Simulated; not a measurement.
Input and command of a calculation (plane waves; scalar-relativistic PAW potentials unless the input names others):

```yaml
crystal:
  lattice:
    - [4.1704092628, 0.0, 0.0]
    - [-2.0852046314, 3.6116803657, 0.0]
    - [0.0, 0.0, 26.1246409982]
  atoms:
    - { symbol: P, position: [0.3333333333, 0.6666666667, 0.2869197625] }
    - { symbol: In, position: [0.6666666667, 0.3333333333, 0.3175477995] }
    - { symbol: P, position: [0.6666666667, 0.3333333333, 0.4200684897] }
    - { symbol: In, position: [0.3333333333, 0.6666666667, 0.4494910131] }
    - { symbol: P, position: [0.3333333333, 0.6666666667, 0.5508878318] }
    - { symbol: In, position: [0.6666666667, 0.3333333333, 0.580591308] }
    - { symbol: P, position: [0.6666666667, 0.3333333333, 0.6829273496] }
    - { symbol: In, position: [0.3333333333, 0.6666666667, 0.7115664458] }
kpoints:
  mp_grid: { grid: [9, 9, 1] }
hamiltonian:
  xc: r2scan
scf:
  occupations: { method: gaussian, width: 0.05 }
output:
  forces: true
  eigenvalues: true
efield:
  axis: 3
  dipole_correction: true
  ramp_width: 0.04
```

```bash
dft run input.yaml --threads 1 --pin off --max-ram 2560MiB --backend cpu --events-out ev --progress --plain --runs-dir out
```

Abridged log:
```
Basis set: ecut = 500 eV, 10049 PW (Γ), exchange–correlation on 128×128×768 points (64 copies of the dense FFT grid, shifted against one another)
Bands: 44, of which v1, the nominal top of the filled ones, is band 36 counted from 1 (35 counted from 0)
Symmetry: 6 space group operations
k-points: 12 of 81 (time reversal used)
SCF iter   1: F=—  HF=-25484.423214 eV  |F-HF|=—  |Δ(HF+E_count)|=         —  Δρ=6.64e-3  dr2=3.18e0  dr2_τ=3.95e-2  ethr=1.77e-3  p=0.222 e·Å  D=1.02e-1 V/Å  ΔV_dip=-2.67 eV  dr2_dipole=2.70e0  V_vac-E_F(+/−)=3.38/6.05 eV  ⟨swp⟩=9.2  Hψ=2642  notcnv=0  defer=14
efield: sawtooth ramp at fractional position 0.9792 (placed from the atoms, in the widest stretch of the axis that holds none; the zero of the levels goes with the place), width 0.0400; the density the first Hamiltonian is built on has a dipole p = 0.222 e·Å; the dipole correction subtracts the counter field D = 1.02e-1 V/Å, which shifts the + side's vacuum level by -2.67 eV against the − side's; the planar-averaged density in the ramp window peaks in size at 4.6e-5 e/Å³
SCF iter   2: F=—  HF=-25484.545908 eV  |F-HF|=—  |Δ(HF+E_count)|=   1.23e-1  Δρ=1.53e-2  dr2=2.41e1  dr2_τ=2.14e-2  ethr=1.77e-3  p=0.302 e·Å  D=1.39e-1 V/Å  ΔV_dip=-3.62 eV  dr2_dipole=2.22e1  V_vac-E_F(+/−)=2.98/6.60 eV  ⟨swp⟩=2.8  Hψ=866  notcnv=0  defer=38  recentre
SCF iter   3: F=—  HF=-25484.420029 eV  |F-HF|=—  |Δ(HF+E_count)|=   1.26e-1  Δρ=3.80e-3  dr2=1.36e0  dr2_τ=4.85e-4  ethr=1.77e-3  p=0.236 e·Å  D=1.09e-1 V/Å  ΔV_dip=-2.84 eV  dr2_dipole=1.18e0  V_vac-E_F(+/−)=3.31/6.15 eV  ⟨swp⟩=2.0  Hψ=541  notcnv=0  defer=38
SCF iter   4: F=—  HF=-25484.402013 eV  |F-HF|=—  |Δ(HF+E_count)|=   1.80e-2  Δρ=1.18e-3  dr2=1.44e-1  dr2_τ=1.33e-4  ethr=1.77e-3  p=0.255 e·Å  D=1.17e-1 V/Å  ΔV_dip=-3.07 eV  dr2_dipole=1.20e-1  V_vac-E_F(+/−)=3.28/6.34 eV  ⟨swp⟩=1.2  Hψ=628  notcnv=0  defer=32
SCF iter   5: F=—  HF=-25484.400521 eV  |F-HF|=—  |Δ(HF+E_count)|=   1.49e-3  Δρ=3.75e-4  dr2=2.93e-3  dr2_τ=6.47e-6  ethr=2.00e-4  p=0.259 e·Å  D=1.19e-1 V/Å  ΔV_dip=-3.11 eV  dr2_dipole=2.62e-3  V_vac-E_F(+/−)=3.27/6.38 eV  ⟨swp⟩=2.0  Hψ=530  notcnv=0  defer=34
SCF iter   6: F=—  HF=-25484.400674 eV  |F-HF|=—  |Δ(HF+E_count)|=   1.54e-4  Δρ=3.16e-4  dr2=1.00e-2  dr2_τ=1.19e-5  ethr=4.07e-6  p=0.256 e·Å  D=1.18e-1 V/Å  ΔV_dip=-3.08 eV  dr2_dipole=9.51e-3  V_vac-E_F(+/−)=3.29/6.37 eV  ⟨swp⟩=2.0  Hψ=670  notcnv=0  defer=34
SCF iter   7: F=—  HF=-25484.400614 eV  |F-HF|=—  |Δ(HF+E_count)|=   6.08e-5  Δρ=1.26e-4  dr2=1.81e-3  dr2_τ=8.75e-7  ethr=4.07e-6  p=0.255 e·Å  D=1.17e-1 V/Å  ΔV_dip=-3.06 eV  dr2_dipole=1.76e-3  V_vac-E_F(+/−)=3.31/6.37 eV  ⟨swp⟩=1.1  Hψ=495  notcnv=0  defer=34
SCF iter   8: F=—  HF=-25484.400608 eV  |F-HF|=—  |Δ(HF+E_count)|=   5.98e-6  Δρ=2.67e-5  dr2=5.77e-5  dr2_τ=1.46e-7  ethr=2.51e-6  p=0.254 e·Å  D=1.17e-1 V/Å  ΔV_dip=-3.05 eV  dr2_dipole=5.90e-5  V_vac-E_F(+/−)=3.32/6.37 eV  ⟨swp⟩=1.0  Hψ=494  notcnv=0  defer=34
SCF iter   9: F=—  HF=-25484.400785 eV  |F-HF|=—  |Δ(HF+E_count)|=   1.77e-4  Δρ=1.13e-5  dr2=1.61e-6  dr2_τ=1.87e-8  ethr=8.01e-8  p=0.254 e·Å  D=1.17e-1 V/Å  ΔV_dip=-3.05 eV  dr2_dipole=3.91e-9  V_vac-E_F(+/−)=3.32/6.37 eV  ⟨swp⟩=2.0  Hψ=697  notcnv=0  defer=34
SCF iter  10: F=—  HF=-25484.400785 eV  |F-HF|=—  |Δ(HF+E_count)|=   2.13e-7  Δρ=9.37e-6  dr2=6.16e-6  dr2_τ=8.55e-9  ethr=2.23e-9  p=0.253 e·Å  D=1.17e-1 V/Å  ΔV_dip=-3.04 eV  dr2_dipole=4.67e-6  V_vac-E_F(+/−)=3.32/6.37 eV  ⟨swp⟩=2.5  Hψ=934  notcnv=0  defer=34
SCF iter  11: F=—  HF=-25484.400785 eV  |F-HF|=—  |Δ(HF+E_count)|=   3.32e-8  Δρ=3.59e-6  dr2=4.42e-7  dr2_τ=1.38e-9  ethr=2.23e-9  p=0.253 e·Å  D=1.16e-1 V/Å  ΔV_dip=-3.04 eV  dr2_dipole=2.98e-7  V_vac-E_F(+/−)=3.32/6.37 eV  ⟨swp⟩=1.9  Hψ=512  notcnv=0  defer=34
SCF iter  12: F=-25484.400785 eV  HF=-25484.400785 eV  |F-HF|=1.81e-8  |Δ(HF+E_count)|=   1.04e-8  Δρ=1.05e-6  dr2=2.31e-8  dr2_τ=1.48e-10  ethr=1.39e-10  p=0.253 e·Å  D=1.16e-1 V/Å  ΔV_dip=-3.04 eV  dr2_dipole=4.38e-10  V_vac-E_F(+/−)=3.32/6.37 eV  ⟨swp⟩=14.9  Hψ=2991  notcnv=0
SCF 1 converged in 12 iterations: F = -25484.400785 eV  dr2 = 2.31e-8
SCF converged after 12 iterations
Free energy (F): -25484.400785 eV
Harris-Foulkes:  -25484.400785 eV  (|F-HF|=1.81e-8)
Internal energy: -25484.393612 eV  (E = F + TS)
E sigma→0 (E₀):  -25484.397199 eV
Entropy (-TS):   -0.007173 eV (-0.897 meV/atom)
Fermi energy:    1.323341 eV
Dipole field:    D = 0.116453 V/Å  (p = 0.253237 e·Å, saw-weighted, corrected)
Work function:   Φ+ = 3.3236 eV   Φ− = 6.3659 eV
Levels:          The Fermi level and band energies are counted from a zero that moves with the ramp; work functions are not
--- Forces (eV/Å), atoms counted from 1 ---
  atom   1  P      0.00000000     0.00000000     0.00377874
  atom   2  In     0.00000000     0.00000000    -0.00412980
  atom   3  P      0.00000000     0.00000000    -0.01119622
  atom   4  In     0.00000000     0.00000000     0.00410411
  atom   5  P      0.00000000     0.00000000     0.00084137
  atom   6  In     0.00000000     0.00000000     0.00941996
  atom   7  P      0.00000000     0.00000000    -0.00349353
  atom   8  In     0.00000000     0.00000000     0.00067430
```

Apart from outputs, empty bands and the relaxation, which only the reference makes, the input differs from a reference run on usual settings in basis.ecutwfc: 500 → not typed. The reference, at the same geometry, ended its own course with largest force 0.011 eV/Å, no gap on the mesh. This run converged in 12 SCF iterations with an energy at zero smearing within 0.01 meV/atom of the reference's, largest force 0.011 eV/Å, no gap on the mesh.

Time: 120 s on 1 thread of Intel(R) Xeon(R) Processor @ 2.50GHz (Skylake/Cascade Lake), with other jobs on the host, peak memory 1.3 GiB.